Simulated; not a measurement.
**Sensitivity of the gradients in ZrO2 with a Zr vacancy to the input**

Cell: a supercell of ZrO2 (fluorite type, Fm-3m) built from a COD entry (the entry's cell lengths or inner coordinates differ somewhat from later room-temperature determinations), with all atoms left at the host's positions.

```
Zr O
1.0
     0.00000    5.07000    5.07000
     5.07000    0.00000    5.07000
     5.07000    5.07000    0.00000
Zr O
7 16
Cartesian
  2.5350 2.5350 0.0000
  2.5350 0.0000 2.5350
  5.0700 2.5350 2.5350
  0.0000 2.5350 2.5350
  2.5350 5.0700 2.5350
  2.5350 2.5350 5.0700
  5.0700 5.0700 5.0700
  1.2675 1.2675 1.2675
  3.8025 3.8025 1.2675
  3.8025 1.2675 3.8025
  6.3375 3.8025 3.8025
  1.2675 3.8025 3.8025
  3.8025 6.3375 3.8025
  3.8025 3.8025 6.3375
  6.3375 6.3375 6.3375
  3.8025 3.8025 3.8025
  6.3375 6.3375 3.8025
  6.3375 3.8025 6.3375
  8.8725 6.3375 6.3375
  3.8025 6.3375 6.3375
  6.3375 8.8725 6.3375
  6.3375 6.3375 8.8725
  8.8725 8.8725 8.8725
```

Sites (sets of like atoms) are named by element and the number of their first atom in this list.

Reference run. All values are calculated (DFT, PBE, plane waves and PAW, scalar-relativistic, collinear spin, 420 eV cutoff, Γ-centred 3×3×3 k-points, Fermi–Dirac smearing 0.01 eV, cell charge -2), not measured. Start moments as typed (μB): 0 0 0 0 0 0 0 0.5 0.5 0.5 0 0.5 0 0 0 0 0 0 0.5 0 0.5 0.5 0.5 by atom.

(1) The input is changed as follows: `hamiltonian.hubbard`: not typed → {sites: [{species: Zr, l: d, u_eff: 6.0}], double_counting: fll}; `basis.ecutrho_ratio`: not typed → 12. What happens to V_zz (10²¹ V/m²) and η?

Answers

(1) 

| site | atom | V_zz reference | η reference | V_zz changed | η changed |
| --- | --- | --- | --- | --- | --- |
| Zr1 | 1 | 2.53 | 0.91 | 3.06 | 0.91 |
| O8 | 8 | 2.81 | 0.00 | 2.41 | 0.00 |
| O11 | 11 | 0.25 | 0.00 | 0.58 | 0.00 |

The largest change of V_zz is on Zr1, from 2.53 to 3.06. In per cent, |V_zz| changes by +21 on Zr, -14 on O (all sites that start above 2). Sites without a gradient aren't listed. Its pressure is 6 GPa, against -2 GPa in the reference run. SCF iterations: 11 and 14. New warnings: filled band counts differ across k points.

On the reference run: The defect repeats with the cell of 23 atoms, so it feels its images: sites between two images don't show the values beside a lone defect, and zeros or small values of η there can come from the images' arrangement. This high-symmetry form of ZrO2 is unstable when cold, to shifts of the oxygen columns, towards the tetragonal form. The symmetry of the cell holds that distortion back, wholly or in part, and it would change the field gradients, the more the larger the distortion. A uniform background compensates the cell's charge. The defect cell has no gap above 0.1 eV on its mesh, so the values can hang on the smearing and the k-mesh. Without spin–orbit coupling (the program notes it for Zr) the gradients can shift by some per cent, and by up to a factor of two, as the program warns. The neighbours have not yet relaxed around the defect (largest force 1.5 eV/Å), so a real crystal will differ.

Timing: of two timed runs behind this (inputs of 23 atoms), the shorter took 29 s of wall time and the longer 42 s, on one thread of Intel Xeon Platinum 8488C (Sapphire Rapids). Launch command: `dft run input.yaml --threads 1 --pin off --max-ram 3072MiB --backend cpu --events-out ev --progress --plain --runs-dir out`. The machines were shared, so the times are rough. The program was a development build.
